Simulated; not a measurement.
HfGeS: strain energy, fitted

HfGeS, P4/nmm, a = 3.585 Å, c = 7.899 Å. The structure is a COD entry; whether it is the stable form wasn't checked. The program: PBEsol, PAW, 420 eV, Γ-centred 10×10×6 mesh on 6 atoms, Gaussian smearing 0.10 eV; no spin polarisation. Series: biaxial strain in the a-b plane, c and atoms relaxed; x is the strain in per cent. y is the free energy over the unstrained cell, V0 = 16.918 Å³/atom.

| x (%) | y (meV/atom) |
| --- | --- |
| -3.0 | 29.17 |
| -2.0 | ? |
| -1.0 | 3.08 |
| 0.0 | 0.00 |
| 1.0 | 2.96 |
| 2.0 | 11.49 |
| 3.0 | 25.13 |

Problem. Fit y = c2 x² + c3 x³ to the other rows, turn c2 into a modulus, and predict the missing energy.

Solution. Least squares on the rows shown. y = 3.0172 x² − 0.074691 x³. In eV per unit strain² c2 is 30.17; M is the biaxial modulus (E = M V0 ε²): 30.17 × 160.2 / (16.918) = 286 GPa. At x = -2.0 the fit asked for gives 12.67 meV/atom. The run gave 12.67 meV/atom, the same to the digits shown.

Spin–orbit coupling is left out, which can shift energies with elements as heavy as these.

Time and hardware: 7 of the runs behind this (inputs of 6 atoms) took 29 s to 1.8 min of wall time each (median 86 s), on one thread of Arm Neoverse V1 or Intel Xeon Platinum 8488C (Sapphire Rapids). The hosts were shared, so the times are rough. The program was a development build.
